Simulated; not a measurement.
The system is GdPd3.

```
CELL_PARAMETERS angstrom
4.08000 0.00000 0.00000
0.00000 4.08000 0.00000
0.00000 0.00000 4.08000
ATOMIC_POSITIONS crystal
Gd 0.00000 0.00000 0.00000
Pd 0.50000 0.50000 0.00000
Pd 0.50000 0.00000 0.50000
Pd 0.00000 0.50000 0.50000
```

| Property | Result |
| --- | --- |
| Program | unnamed code |
| Task | relaxation of cell and atoms |
| Functional | BLYP |
| Potentials or basis | built-in PAW |
| Cutoff | 420 eV (not typed: the program's choice for these potentials) |
| k mesh | 7 × 7 × 7 |
| Occupations | fermi-dirac, width 0.05 eV |
| Spin | collinear spin, ferromagnetic start |
| Starting moments | [7.0, 0.0, 0.0, 0.0] μB |

At the start: volume 16.98 Å³/atom.

Task: Where does the relaxation end?

Result: It ends after 7 steps and the volume is 18.94 Å³/atom (+11.6 %); space group Pm-3m (No. 221, to 0.05 Å); moment 7.03 μB per cell.

The path:
```
step  energy change (eV)  largest force (eV/Å)  volume (Å³)
   1              0.0000                0.0000        67.92
   2             -0.2976                0.0000        78.34
   3             -0.3251                0.0000        76.22
   4             -0.3262                0.0000        75.71
   5             -0.3291                0.0000        75.71
   6             -0.3291                0.0000        75.77
   7             -0.3292                0.0000        75.77
```

Final structure:
```yaml
crystal:
  lattice:
    - [4.23156, 0.00000, 0.00000]
    - [0.00000, 4.23156, 0.00000]
    - [0.00000, 0.00000, 4.23156]
  atoms:
    - { symbol: Gd, position: [0.00000, 0.00000, 0.00000] }
    - { symbol: Pd, position: [0.50000, 0.50000, 0.00000] }
    - { symbol: Pd, position: [0.50000, 0.00000, 0.50000] }
    - { symbol: Pd, position: [0.00000, 0.50000, 0.50000] }
```

Caveat: the plane-wave basis is chosen anew once the cell has moved, so the energies of steps on either side of that aren't comparable; the volume moved by +12 % from the deposited cell, more than functionals usually miss; without U or exact exchange the f levels are misplaced, which can close gaps and shift moments and volumes; the PAW data sets come from PBE, with cores solved anew for the run's functional, which leaves a small shift of forces and pressure.

Time and hardware: the BLYP cell relaxation behind this (4 atoms in its input) took 21 s of wall time on 2 threads of Intel Xeon 6975P-C (Granite Rapids), with a peak memory of 0.5 GiB. Command: `dft run input.yaml --threads 2 --pin off --max-ram 5632MiB --backend cpu --events-out ev --progress --plain --runs-dir out`. The host was shared with other jobs. The program was a development build.
